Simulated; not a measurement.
# TaC

```yaml
crystal:
  lattice:
    - [0.00000, 2.23390, 2.23390]
    - [2.23390, 0.00000, 2.23390]
    - [2.23390, 2.23390, 0.00000]
  atoms:
    - { symbol: Ta, position: [0.00000, 0.00000, 0.00000] }
    - { symbol: C, position: [0.50000, 0.50000, 0.50000] }
```

Atom numbers follow the list: Ta1, C2.

The cell is the one relaxed in the Materials Project (mp-1086), not relaxed further here; entries there can be hypothetical.

Spin polarisation is left out, and whether a magnetic state lies lower isn't shown here.

No spin–orbit coupling, which matters for the heavy atoms here.

Methods: DFT, r2SCAN, all-electron LAPW, scalar-relativistic; DFT, r2SCAN, PAW with the program's default frozen-core files, scalar-relativistic.

For LAPW: a Γ-centred 13×13×13 k mesh, Fermi–Dirac smearing of 0.05 eV, basis error target 1 meV/atom, no spin polarisation. PAW takes a cutoff of 500 eV at this cell (files made with PBE, cores remade for this functional). The runs share mesh, smearing and spin set-up. Values come from LAPW unless marked.

```
Löwdin charges (with 0.05 e of the cell spilling out of the atomic basis, so their sizes and signs hang on that basis) : Ta1 0.87, C2 -0.82 e
Volume per atom                                                                                                        : 11.15 Å³
```

(1) Give the computed value. Pressure at this cell.

(2) Density of states at the Fermi level (0.2 eV bin): what does the calculation give?

(3) Predict this quantity. Bader charges (from the PAW run).

(4) Predict this quantity. Band gap.

Answers

(1) -1.38 GPa.

(2) 0.60 states/eV per cell.

(3) Ta1 +2.01, C2 -2.01 e.

(4) none: with an odd electron count and no spin polarisation the bands can't all be full, a metal in this set-up (spin order or a larger cell could open a gap).

Of two timed runs behind this (inputs of 2 atoms), the shorter needed 23 s of wall time and the longer 38 s, on one thread (processor not recorded). The program was a development build.
